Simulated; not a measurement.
**LaMnO₃: from the end of a run back to its start**

We look at LaMnO₃: an experimental structure (space group R-3c), with 10 atoms per cell. Source: COD entry 1531526; it may be a high-temperature, high-pressure or metastable form.

```
La O Mn
1.0
     2.75040    1.58794    4.42533
    -2.75040    1.58794    4.42533
     0.00000   -3.17589    4.42533
La O Mn
2 6 2
Cartesian
  0.0000 0.0000 9.9570
  0.0000 0.0000 3.3190
  0.3119 1.5879 7.7443
  -1.5311 -0.5239 7.7443
  1.2193 -1.0641 7.7443
  -0.3119 -1.5879 5.5317
  1.5311 0.5239 5.5317
  -1.2193 1.0641 5.5317
  0.0000 0.0000 0.0000
  0.0000 0.0000 6.6380
```

Numbers behind element symbols give the atom's place in this list.

All numbers below come from DFT, r2SCAN, PAW, plane waves, scalar-relativistic.

- Plane-wave cutoff: 500 eV
- k-point mesh: 3×3×3 (Γ-centred)
- Occupations: Fermi–Dirac smearing, 0.02 eV
- Valence electrons: 88

Site moments are integrals over atomic spheres and don't add up to the total.

A semilocal functional without U tends to delocalise d and f electrons, and can give a metal where the real compound is an insulator.

A plain SCF has the search for lower states switched off and ends at the first converged state.

One run gave this history:

```csv
iteration,Harris–Foulkes energy + 23762 (eV),largest residual (eV),M (μB),absolute moment (μB)
1,0.0987,9.56e+00,0.00,7.56
2,0.5527,8.25e-01,0.00,7.65
3,0.1500,4.73e-01,0.00,7.58
4,-0.3191,6.53e-02,-0.03,7.39
5,-0.3754,1.25e-01,0.23,7.31
6,-0.3749,3.41e-02,-0.10,7.30
7,-0.3789,1.31e-03,0.01,7.26
9,-0.3805,4.31e-04,-0.01,7.25
10,-0.3805,3.14e-05,0.00,7.25
11,-0.3805,3.79e-06,0.00,7.25
12,-0.3805,2.60e-06,0.00,7.25
13,-0.3805,3.33e-07,0.00,7.25
14,-0.3805,8.95e-08,0.00,7.25
15,-0.3805,9.42e-09,0.00,7.25
```

It ended antiferromagnetic, site moments Mn9 3.10, Mn10 -3.10 μB, total 0.00 μB per cell, no gap on the k-mesh.

Q: These set-ups ended in different states. Which one gave the run above?
A. opposed moments +-, plain SCF [Mn9 4.50, Mn10 -4.50 μB]
B. a moment on one site alone, plain SCF [Mn10 4.50 μB]
C. parallel moments scaled by 0.2, plain SCF [Mn9 0.90, Mn10 0.90 μB]

A: A. The others ended as follows, with energies against this run: “a moment on one site alone, plain SCF” ferrimagnetic, -7.9 meV/atom; “parallel moments scaled by 0.2, plain SCF” ferromagnetic, -90.0 meV/atom.

Run times: 3 timed runs behind this (inputs of 10 atoms) took 11 to 37 s of wall time each, on 4 threads of Intel Xeon Platinum 8375C (Ice Lake). Launch command: `dft run input.yaml --threads 4 --pin off --max-ram 9216MiB --backend cpu --events-out ev --progress --plain --runs-dir out`. The hosts were shared, and the program was a development build.
